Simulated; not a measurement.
# BaO, one cell by several methods

```xyz
2
Lattice="0.0000 2.7500 2.7500 2.7500 0.0000 2.7500 2.7500 2.7500 0.0000" Properties=species:S:1:pos:R:3 pbc="T T T"
Ba    0.1155    0.1155    0.1155
O     2.7500    2.7500    2.7500
```

Atoms are numbered in the order listed.

The cell is COD entry 5910030, as deposited and not checked against the literature; nothing was relaxed. It differs from other determinations. The listed cell was then made from it by scaling, straining or moving an atom.

Spin–orbit coupling is left out, though it moves levels of the heavy atoms by tenths of an eV or more.

Methods: DFT, PBE, PAW with the program's default frozen-core files, scalar-relativistic; DFT, PBE, all-electron LAPW, scalar-relativistic.

For PAW: a Γ-centred 8×8×8 k mesh, Fermi–Dirac smearing of 0.02 eV, cutoff 420 eV, no spin polarisation. LAPW targets a basis error of 0.5 meV/atom. The runs share mesh, smearing and spin set-up. Plane-wave (PAW) pressures include the program's estimate of the Pulay term.

Stress and pressure are positive in compression.

The change that made this cell: atom 1 (Ba) moved by (0.1155, 0.1155, 0.1155) Å.

PAW results:

```json
{"quantity": "pressure (GPa)", "PAW": "3.49"}
{"quantity": "stress yz (GPa)", "PAW": "-0.06"}
{"quantity": "stress xz (GPa)", "PAW": "-0.06"}
{"quantity": "stress xy (GPa)", "PAW": "-0.06"}
{"quantity": "force on Ba1, x (eV/Å)", "PAW": "-0.082"}
{"quantity": "force on O2, y (eV/Å)", "PAW": "0.082"}
{"quantity": "band gap (eV)", "PAW": "2.193"}
```

Task: What does LAPW (all electrons) give for the same quantities?

Result: 
| quantity | LAPW |
| --- | --- |
| pressure (GPa) | 3.50 |
| stress yz (GPa) | -0.06 |
| stress xz (GPa) | -0.06 |
| stress xy (GPa) | -0.06 |
| force on Ba1, x (eV/Å) | -0.082 |
| force on O2, y (eV/Å) | 0.082 |
| band gap (eV) | 2.193 |

Time and hardware: of two timed runs behind this (inputs of 2 atoms), the shorter took 4.7 s of wall time and the longer 20 s, on one thread (processor not recorded). The program was a development build.
